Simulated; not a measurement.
ZnSnP2 (P-4m2) from a database of computed structures, relaxed with r2SCAN in a plane-wave code. It is tetragonal, P-4m2 (No. 115); conventional cell a = 4.005 Å, c = 5.630 Å, 22.58 Å³ an atom. Zn is surrounded by 4 P at 2.38 Å; Sn is surrounded by 4 P at 2.52 Å; P is surrounded by 2 Zn at 2.38 Å and 2 Sn at 2.52 Å.

The axes x, y and z are those of this cell:
```
CELL_PARAMETERS angstrom
4.00522 0.00000 0.00000
0.00000 4.00522 0.00000
0.00000 0.00000 5.62996
ATOMIC_POSITIONS crystal
Zn 0.00000 0.00000 0.00000
Sn 0.50000 0.50000 0.50000
P 0.00000 0.50000 0.22692
P 0.50000 0.00000 0.77308
```

Unstrained: PBE gives an indirect gap of 0.562 eV, from Γ to R; the least direct gap is 0.569 eV at Γ. Least and direct gap differ so little that the kind isn't settled. A second conduction valley, at Γ, lies only 7 meV higher, so their order isn't settled. With r2SCAN the valence top lies at Γ and the conduction bottom at R, 0.859 eV higher; the smallest vertical gap, at Γ, is 0.926 eV. With HSE06 the valence top lies at Γ and the conduction bottom at R, 1.313 eV higher; the smallest vertical gap, at Γ, is 1.372 eV. Meshes: PBE 6×6×4, r2SCAN 6×6×4, HSE06 4×4×4. Strains are changes of length per length. After each strain the atoms were relaxed again with r2SCAN within the symmetry that the strain leaves, so tilts or polar shifts that break it weren't tested; points keep the names that they have in the unstrained zone. Calculated for a static, non-magnetic cell.

Question: Estimate what uniaxial -2.83 % along z, other directions held does to the gap.

Answer: PBE: the gap goes from 0.562 to 0.604 eV (+0.042 eV); with r2SCAN the top three valence levels at Γ, grouped 2+1 from the top over 86 meV, become 1+2 over 43 meV. r2SCAN: the gap goes from 0.859 to 0.884 eV (+0.025 eV). HSE06: the gap goes from 1.313 to 1.327 eV (+0.014 eV). The r2SCAN energy rises by 6.4 meV an atom.

Question: Apply isotropic -5.29 % on every length. How far does the gap move, against the unstrained cell?

Answer: PBE: the gap goes from 0.562 to 0.794 eV (+0.232 eV); the edges move from Γ → R to Γ → M; with r2SCAN the top three valence levels at Γ, grouped 2+1 from the top over 86 meV, become 2+1 over 20 meV. r2SCAN: the gap goes from 0.859 to 1.029 eV (+0.170 eV); the edges move from Γ → R to Γ → M. HSE06: the gap goes from 1.313 to 1.482 eV (+0.169 eV); the edges move from Γ → R to Γ → M. The r2SCAN energy rises by 159.8 meV an atom.

Spin-orbit coupling is left out, which matters wherever the heavy atoms make up the band edges.

The meshes of the hybrids are coarse, so their gaps aren't converged to the digits shown.

The splittings at Γ are without spin-orbit coupling, which regroups them where it is of like size or larger.

Wall times with 4 atoms in the input: PBE single point (3 runs), 1.5 to 2.9 s each; r2SCAN single point (3 runs), 3.4 to 5.5 s each; HSE06 single point (3 runs), 35 to 51 s each. They ran on 4 threads of Arm Neoverse V1 or Intel Xeon Platinum 8488C (Sapphire Rapids). Launch command: `dft run input.yaml --threads 4 --pin off --max-ram 5529MiB --backend cpu --events-out ev --progress --plain --runs-dir out`. This isn't a like-for-like benchmark. The hosts were shared with other jobs. The program was a development build.
